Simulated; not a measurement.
Co2N (Pnnm): electronic heat capacity and spin susceptibility from the density of states

Level of theory: DFT PBE, scalar-relativistic, plane waves, PAW.

Plane waves to 420 eV, a k mesh through Γ of 8×8×12 on the computed 6-atom cell and Gaussian smearing (0.10 eV); no spin polarisation.

Relaxed cell: Pnnm, a = 4.286 Å, b = 4.538 Å, c = 2.826 Å, α = 90.00°, β = 90.00°, γ = 90.00°, 6 atoms in the primitive cell. Whether it is the stable form of this composition wasn't checked.

The density of states at the Fermi level is 7.222 states/eV in the cell of 6 atoms (2 formula units; both spins, tetrahedra on a 12×12×18 mesh).

Task: What Sommerfeld coefficient and Pauli susceptibility does this give?

Result: Per formula unit N(E_F) = 3.611 states/eV. γ = (π²/3) k_B² N(E_F) N_A = 2.357 mJ/(mol K²) per state/eV, so γ = 8.5 mJ/(mol K²), a mole of formula units. χ_P = μ_B² N(E_F) N_A = 3.23×10⁻⁵ emu/mol per state/eV gives 11.7×10⁻⁵ emu/mol. This is the bare band result: a measured γ of the same phase is as a rule larger by a factor 1 + λ from phonons and spin fluctuations, the spin part of χ is larger by the Stoner factor, and a measured χ also holds orbital and core terms. N(E_F) at one energy is sensitive to the mesh where the density of states has sharp peaks.

Spin polarisation was left out, and a magnetic state may lie lower.

A ferromagnetic start lost its moments in a first run, so spin was left out; other magnetic orders weren't tried.

The PBE single point behind this (6 atoms in its input) took 2.4 min on one thread (processor not recorded). The program was a development build.
